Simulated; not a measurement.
VN2 (I4/mcm), comparing deformations

Computed with an electronic-structure code, DFT PBEsol, scalar-relativistic, plane waves, PAW. The runs took a 420 eV cutoff, a Γ-centred 16×16×16 mesh and Gaussian smearing (0.15 eV). No spin polarisation. Energies are free energies at this smearing, counted from the undisturbed cell; pressure is positive in compression.

The starting cell (relaxed at this level; with this scan's settings it stands at 0.1 GPa):

```xyz
6
Lattice="-2.1303 2.1303 2.4553 2.1303 -2.1303 2.4553 2.1303 2.1303 -2.4553" Properties=species:S:1:pos:R:3 pbc="T T T"
V     0.0000    0.0000    1.2276
V     0.0000    0.0000    3.6829
N     2.6171    0.4868    0.0000
N     1.6435    0.4868    2.4553
N    -0.4868    1.6435    2.4553
N     0.4868    1.6435    0.0000
```

The cell is strained by ε times a Voigt pattern (xx, yy, zz, yz, xz, xy; engineering shear) with fractional coordinates fixed. τ = (1/V0) dE/dε comes from the stress tensor. Of each scan, only the three points used here are listed.

```
            pattern        ε  τ (GPa)
(1, -1, 0, 0, 0, 0)  -0.0050    -5.06
(1, -1, 0, 0, 0, 0)   0.0000     0.00
(1, -1, 0, 0, 0, 0)   0.0025     2.53
 (0, 0, 0, 0, 1, 0)  -0.0150    -3.46
 (0, 0, 0, 0, 1, 0)   0.0000     0.00
 (0, 0, 0, 0, 1, 0)   0.0150     3.46
```

Task: Which constants do the scans give, and which deformation costs least for the same size of strain tensor?

Result: The slope dτ/dε at zero (parabola through three points) is pᵀCp: (1, -1, 0, 0, 0, 0) gives C11 + C22 − 2 C12 = 1012 GPa; (0, 0, 0, 0, 1, 0) gives C55 = 230 GPa. The size of the strain tensor, ε:ε, is ε² times 2.0, 0.5. Per unit of it the stiffnesses are 506, 461 GPa, so (0, 0, 0, 0, 1, 0) is the softest of these: at ε:ε = (1 %)² the quadratic term costs 1.07 meV/atom against 1.17 for the stiffest. These are clamped-ion values.

Forces appear on the atoms along this scan, and letting them relax would lower the energy and soften the response. In a metal these slopes depend on the k mesh and the smearing.

Cost: 14 runs of about 5.5 core-minutes in all, on Intel Xeon 6975P-C (Granite Rapids) (shared hosts).